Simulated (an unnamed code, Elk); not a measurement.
# YbZn: Kohn–Sham core eigenvalues

```
CELL_PARAMETERS angstrom
3.62900 0.00000 0.00000
0.00000 3.62900 0.00000
0.00000 0.00000 3.62900
ATOMIC_POSITIONS crystal
Yb 0.00000 0.00000 0.00000
Zn 0.50000 0.50000 0.50000
```

Atoms are numbered in the order listed.

The cell is COD entry 1523386, as deposited and not checked against the literature; nothing was relaxed.

Where the f shell is localised, expect the real compound to differ from this run without U.

Computed with Elk 11.2.3 with local patches, DFT, PBE, all-electron APW+lo, Dirac cores, scalar-relativistic bands.

The runs use a Γ-centred 8×8×8 k mesh, Fermi–Dirac smearing of 0.0816 eV, R·Kmax = 8 on the mean sphere radius, lmax = 10, no spin polarisation; the unnamed code's LAPW agrees with Elk's plain run of this crystal in finding no gap (where the two part, Elk's levels and gaps are left out).

Levels are Kohn–Sham eigenvalues in eV below the Fermi level. Cores are solved by the Dirac equation on point nuclei, without Breit or QED terms; the bands are scalar-relativistic. These are initial-state values: measured binding energies are usually larger (except deep s levels of the heaviest atoms), while splittings and shifts carry over better.

Zn2 (sphere radius 2.40 bohr, 28.88 e inside): 1s 9520.2, 2s 1154.87, 2p1/2 1016.64, 2p3/2 992.77, 3s 125.97

(1) List the core levels of Yb1.

(2) What are the spin–orbit splittings of the core shells of Zn2?

Shifts from these values (positive: deeper below the Fermi level) under changes of the run:

```tsv
change	Yb1 1s (eV)	Yb1 4d5/2 (eV)	Zn2 1s (eV)	Zn2 3s (eV)
functional PBEsol	-23.66	?	-8.53	-0.36
functional AM05	-50.40	-0.32	-17.19	?
volume scaled by 1.03	0.00	-0.01	-0.02	-0.03
volume scaled by 1.06	-0.01	-0.02	-0.05	-0.06
volume scaled by 0.97	+0.01	+0.01	+0.03	+0.03
volume scaled by 0.9405	+0.01	+0.03	+0.06	+0.07
```

(3) Give the missing entry: row "functional AM05", column "Zn2 3s (eV)".

(4) What belongs in the row "functional PBEsol", column "Yb1 4d5/2 (eV)"?

Answers

(1) 1s 61167.0, 2s 10355.1, 2p1/2 9875.7, 2p3/2 8828.5, 3s 2332.5, 3p1/2 2121.2, 3p3/2 1898.91, 3d3/2 1539.80, 3d5/2 1491.25, 4s 457.16, 4p1/2 371.68, 4p3/2 321.32, 4d3/2 180.86, 4d5/2 171.69.

(2) 2p 23.9 eV.

(3) -0.58.

(4) -0.18.

Wall-clock times with 2 atoms in the input: unnamed code, 54 s, on one thread of Arm Neoverse V1 or Arm Neoverse V2 (where recorded). The unnamed code was a development build.
